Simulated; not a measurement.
# Li2S with Pb replacing Li, one structure, two calculations

Cell: a supercell of Li2S (antifluorite type, Fm-3m) built from a Materials Project structure (computed, not necessarily an observed phase), with the ions relaxed around the defect (PBE).

```cif
data_Li15PbS8
_symmetry_space_group_name_H-M 'F-43m'
_symmetry_Int_Tables_number 216
_cell_length_a 11.3407
_cell_length_b 11.3407
_cell_length_c 11.3407
_cell_angle_alpha 90.000
_cell_angle_beta 90.000
_cell_angle_gamma 90.000
loop_
_atom_site_label
_atom_site_type_symbol
_atom_site_symmetry_multiplicity
_atom_site_Wyckoff_symbol
_atom_site_fract_x
_atom_site_fract_y
_atom_site_fract_z
Pb Pb 4 d 0.7500 0.7500 0.7500
Li2 Li 24 f 0.0000 0.7513 0.0000
Li8 Li 4 c 0.2500 0.2500 0.2500
Li9 Li 4 a 0.5000 0.0000 0.5000
Li10 Li 24 g 0.7500 0.0073 0.7500
Li16 Li 4 b 0.0000 0.5000 0.0000
S17 S 16 e 0.3751 0.1249 0.3751
S20 S 16 e 0.8875 0.8875 0.6125
```

One atom of each set is listed; the run and its k-mesh use a cell of 24 atoms with edges of 8.02, 8.02, 8.02 Å.

First run. The numbers come from a DFT calculation (PBE, plane waves and PAW, scalar-relativistic, collinear spin, 420 eV cutoff, Γ-centred 3×3×3 k-points, Fermi–Dirac smearing 0.01 eV). Start moments as typed (μB): 1 on each Pb, none on the rest.

```json
{"site": "Pb", "V_zz (10²¹ V/m²)": "0.00", "η": "–", "m (μB)": "0.03"}
{"site": "Li2", "V_zz (10²¹ V/m²)": "-0.041", "η": "0.39", "m (μB)": "0.00"}
{"site": "Li10", "V_zz (10²¹ V/m²)": "-0.066", "η": "0.39", "m (μB)": "0.00"}
{"site": "S17", "V_zz (10²¹ V/m²)": "0.25", "η": "0.00", "m (μB)": "0.00"}
{"site": "S20", "V_zz (10²¹ V/m²)": "0.19", "η": "0.00", "m (μB)": "0.01"}
```

Second run. The same atoms and settings, except that the functional is r2SCAN and the cutoff is 500 eV.

(1) Given the first result, estimate the second.

Results:

(1) 

| site | V_zz | η | change of V_zz | m (μB) |
| --- | --- | --- | --- | --- |
| Pb | 0.00 | – | 0.00 | 0.07 |
| Li2 | -0.040 | 0.39 | 0.00 | 0.00 |
| Li10 | -0.065 | 0.51 | 0.00 | 0.01 |
| S17 | 0.29 | 0.00 | +0.04 | 0.00 |
| S20 | <0.005 | – | -0.19 | 0.02 |

The largest change of V_zz is on S20, from 0.19 to <0.005. Other sites without a gradient aren't listed. The absolute magnetisation of the cell goes from 0.3 to 0.8 μB.

The defect repeats with the cell of 24 atoms, so it feels its images: sites between two images don't show the values beside a lone defect, and zeros or small values of η there can come from the images' arrangement. The relaxation keeps the site symmetry -43m of the start, so the impurity can't leave its site; a distortion that would localise the partly filled state isn't explored. The defect cell has no gap above 0.1 eV on its mesh, so the values can hang on the smearing and the k-mesh. With these PAW files V_zz is typically within 2 to 3 % of all-electron values, but misses above 10 % occur on Li. The run lost most of its start moments on Pb; a state with other moments may lie lower.
For the first run: Without spin–orbit coupling the gradients at and beside Pb can be off by some per cent, at some sites by more. The cell keeps the host's lattice, where the PBE pressure is 5 GPa.
For the second run: The program didn't check the stability of this electronic state in full, so a lower one may lie near. The cell keeps the host's lattice, where the r2SCAN pressure is 5 GPa.

Time and hardware: of two timed runs behind this (inputs of 24 atoms), the shorter took 92 s of wall time and the longer 2.8 min, on one thread of Arm Neoverse V2. Launch command: `dft run input.yaml --threads 1 --pin off --max-ram 3072MiB --backend cpu --events-out ev --progress --plain --runs-dir out`. The machines were shared, so the times are rough. The program was a development build.
